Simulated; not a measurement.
A plane-wave DFT run (scalar-relativistic PAW potentials unless the input names others): input and command.

```yaml
crystal:
  lattice:
    - [4.0717900818, 0.0, 0.0]
    - [0.0, 4.500399564, 0.0]
    - [0.0, 0.0, 10.9898489716]
  atoms:
    - { symbol: Sn, position: [0.5, 0.0, 0.3713940265] }
    - { symbol: Sn, position: [0.0, 0.5, 0.6286059735] }
    - { symbol: Se, position: [0.5, 0.0, 0.6150878825] }
    - { symbol: Se, position: [0.0, 0.5, 0.3849121175] }
basis:
  ecutwfc: 500
kpoints:
  mp_grid: { grid: [6, 6, 4] }
hamiltonian:
  xc: r2scan
  hubbard: { sites: [{ species: Se, l: p, u_eff: 20.0 }] }
scf:
  occupations: { method: gaussian, width: 0.05 }
  max_iter: 100
output:
  forces: true
  eigenvalues: true
  stress: true
```

```bash
dft run input.yaml --threads 1 --pin off --max-ram 2560MiB --backend cpu --events-out ev --progress --plain --runs-dir out
```

Abridged log:
```
Basis set: ecut = 500 eV, 5095 PW (Γ), exchange–correlation on 120×144×324 points (64 copies of the dense FFT grid, shifted against one another)
Bands: 36, of which v1, the nominal top of the filled ones, is band 30 counted from 1 (29 counted from 0)
Symmetry: 8 space group operations
k-points: 48 of 144
SCF iter   1: F=—  HF=-23015.955301 eV  |F-HF|=—  |Δ(HF+E_count)|=         —  Δρ=3.95e-2  dr2=7.18e0  dr2_τ=1.38e-1  ethr=3.10e-3  ⟨swp⟩=7.2  Hψ=7178  notcnv=0
SCF iter   2: F=—  HF=-23017.832849 eV  |F-HF|=—  |Δ(HF+E_count)|=    1.88e0  Δρ=2.10e-2  dr2=1.88e0  dr2_τ=1.11e-2  ethr=3.10e-3  ⟨swp⟩=4.0  Hψ=4266  notcnv=0  defer=81
SCF iter   3: F=—  HF=-23019.101870 eV  |F-HF|=—  |Δ(HF+E_count)|=    1.27e0  Δρ=5.29e-3  dr2=1.23e-1  dr2_τ=8.00e-3  ethr=3.10e-3  ⟨swp⟩=4.4  Hψ=3809  notcnv=0  defer=81
SCF iter   4: F=—  HF=-23019.047432 eV  |F-HF|=—  |Δ(HF+E_count)|=   5.44e-2  Δρ=2.21e-3  dr2=6.19e-3  dr2_τ=3.16e-4  ethr=2.05e-4  ⟨swp⟩=3.1  Hψ=4003  notcnv=0  defer=86
SCF iter   5: F=—  HF=-23019.052751 eV  |F-HF|=—  |Δ(HF+E_count)|=   5.32e-3  Δρ=5.49e-4  dr2=8.29e-4  dr2_τ=5.47e-5  ethr=1.03e-5  ⟨swp⟩=2.1  Hψ=2807  notcnv=0  defer=86
SCF iter   6: F=—  HF=-23019.052596 eV  |F-HF|=—  |Δ(HF+E_count)|=   1.54e-4  Δρ=1.41e-4  dr2=3.35e-5  dr2_τ=2.34e-6  ethr=1.38e-6  ⟨swp⟩=2.0  Hψ=3080  notcnv=0  defer=86
SCF iter   7: F=—  HF=-23019.052663 eV  |F-HF|=—  |Δ(HF+E_count)|=   6.63e-5  Δρ=2.62e-5  dr2=1.04e-6  dr2_τ=4.88e-8  ethr=5.58e-8  ⟨swp⟩=2.0  Hψ=2425  notcnv=0  defer=86
SCF iter   8: F=-23019.052664 eV  HF=-23019.052664 eV  |F-HF|=2.55e-8  |Δ(HF+E_count)|=   1.53e-6  Δρ=4.69e-6  dr2=4.19e-8  dr2_τ=5.56e-9  ethr=1.67e-10  ⟨swp⟩=14.1  Hψ=9263  notcnv=0
SCF 1 converged in 8 iterations: F = -23019.052664 eV  dr2 = 4.19e-8
SCF converged after 8 iterations
Free energy (F): -23019.052664 eV
Harris-Foulkes:  -23019.052664 eV  (|F-HF|=2.55e-8)
Internal energy: -23019.052664 eV  (E = F + TS)
E sigma→0 (E₀):  -23019.052664 eV
Fermi energy:    1.379496 eV
--- Forces (eV/Å), atoms counted from 1 ---
  atom   1  Sn     0.00000000     0.00000000    -1.38023562
  atom   2  Sn     0.00000000     0.00000000     1.38023562
  atom   3  Se     0.00000000     0.00000000     0.15867891
  atom   4  Se     0.00000000     0.00000000    -0.15867891
--- Stress (GPa, compression-positive) ---
        5.510043       0.000000       0.000000
        0.000000       3.425887       0.000000
        0.000000       0.000000       3.419152
  P = ⅓ Tr σ = 4.1184 GPa (41.184 kbar)
Occupation matrices written to <dir>
```

Problem. Find the fault.

Solution. The fault is an enormous or negative U (hamiltonian.hubbard: not typed → {"sites": [{"species": "Se", "l": "p", "u_eff": 20.0}]}, the first being the value of the sound run). Setting it back cures it. The run converged all the same, with an energy at zero smearing 4.0 eV/atom above the reference's (the Hamiltonian itself differs), pressure 4.12 GPa, largest force 1.380 eV/Å, gap on the mesh 3.64 eV, so convergence alone doesn't show that an input is right. A reference run from the same start on usual settings converged with pressure -0.03 GPa, largest force 0.032 eV/Å, gap on the mesh 1.22 eV.

Time: 36 s on 1 thread of Intel(R) Xeon(R) Platinum 8488C (Sapphire Rapids), with other jobs on the host, peak memory 1.3 GiB.